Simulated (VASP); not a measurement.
A run of VASP 6.6.1 is set up as follows.

POSCAR

```
BP
1.0
    0.0000000000      2.2154161956      2.2946921207
    2.2946921207      0.0000000000      2.2946921207
    2.2946921207      2.2154161956      0.0000000000
B P
1 1
Direct
    0.0284358082     -0.0284358082     -0.0284358082
    0.7400757587      0.7599242413      0.7599242413
```

Contents of INCAR.step1:

```
PREC = Accurate
ENCUT = 520
ISMEAR = 0
SIGMA = 0.05
LREAL = F
LASPH = T
NELM = 80
NBANDS = 11
GGA = PE
ALGO = Normal
EDIFF = 1E-4
LWAVE = T
LCHARG = F
```

Contents of INCAR.step2:

```
PREC = Accurate
ENCUT = 520
EDIFF = 1E-6
ISMEAR = 0
SIGMA = 0.05
LREAL = F
LASPH = T
NELM = 80
ALGO = Normal
ISIF = 2
LWAVE = F
LCHARG = T
METAGGA = R2SCAN
LMIXTAU = T
LELF = T
LVHAR = T
NBANDS = 11
ISTART = 1
```

The input KPOINTS:

```
Automatic mesh
0
Gamma
  10 10 10
```

Potentials or basis: VASP PAW PBE potentials, release 64 (B, P).

The run is started by

```bash
$ cat potpaw_PBE.64/B/POTCAR potpaw_PBE.64/P/POTCAR > POTCAR
$ cp INCAR.step1 INCAR
$ mpirun -np 1 vasp_std > vasp.out
$ cp INCAR.step2 INCAR
$ mpirun -np 1 vasp_std > vasp.out
```

Q: What does it give for the band gap on the k mesh?

A: None (metal or under the smearing width).

Q: What does it give for the pressure?

A: 2.4 GPa.

Q: Estimate the largest force.

A: 3.285 eV/Å.

Stress tensor (GPa, compression positive):
```
-2.72  0.00  0.00
 0.00  9.24  8.30
 0.00  8.30  0.53
```

Caveat: the PAW data sets were made with another functional, which shifts forces and pressure a little.

Time and hardware: the r2SCAN single point behind this (2 atoms in its input) needed 58 s of wall time on one MPI rank of Intel Xeon 6975P-C (Granite Rapids). The host was shared with other jobs, which can slow a run.
